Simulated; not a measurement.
InP: what the electron mass says about interband coupling

Method: DFT PBE, scalar-relativistic, plane waves, PAW.

Plane waves to 420 eV, a k mesh through Γ of 12×12×6 on the computed 4-atom cell and Gaussian smearing (0.02 eV); no spin polarisation.

Relaxed cell: P6_3mc, a = 4.207 Å, b = 4.207 Å, c = 6.902 Å, α = 90.00°, β = 90.00°, γ = 120.00°, 4 atoms in the primitive cell. This wurtzite form isn't the usual stable structure of the compound.

The direct gap at Γ is 0.503 eV, and at Γ the conduction band has a mass of 0.0468 mₑ and the lightest hole 0.0477 mₑ, both along x.

Problem. Use two-band k·p theory to get the Kane energy. As an exercise, what mass follows if the true gap is 1.5 times the computed one (semilocal functionals can miss by more, threefold or worse in zinc and cadmium oxides)?

Solution. Coupling to the valence top alone gives mₑ/m* = 1 + E_P/E_g, so E_P = E_g (mₑ/m* − 1) = 0.503 × (21.37 − 1) = 10.2 eV. The light hole is the mirror band, mₑ/mₗₕ = E_P/E_g − 1, and gives 11.0 eV; the spread shows what other bands add. Fits to experiment give about 15 to 31 eV for common tetrahedral semiconductors; the figure from the electron is a net one, lowered by higher conduction bands, and semilocal functionals tend to give less. The masses are differences over ±0.02 1/Å, where the band is already less curved, so E_P is about 6 % low. With E_P fixed and E_g = 0.75 eV the mass becomes 0.0686 mₑ: in this model the mass grows with the gap, in proportion where E_P ≫ E_g, which is why functionals that close gaps give light electrons. A correction that opens the gap also strengthens the coupling, so the true mass usually rises less. Remote bands and spin-orbit splitting are left out of the model.

Of two of the runs behind this (inputs of 4 atoms), the shorter took 11 s of wall time and the longer 79 s, on one thread of AMD EPYC 9R14 (Zen 4). For example: PBE single point, 79 s. Launch command: `dft run input.yaml --threads 1 --pin off --max-ram 2560MiB --backend cpu --events-out ev --progress --plain --runs-dir out`. The hosts were shared, so the times are rough. The program was a development build.
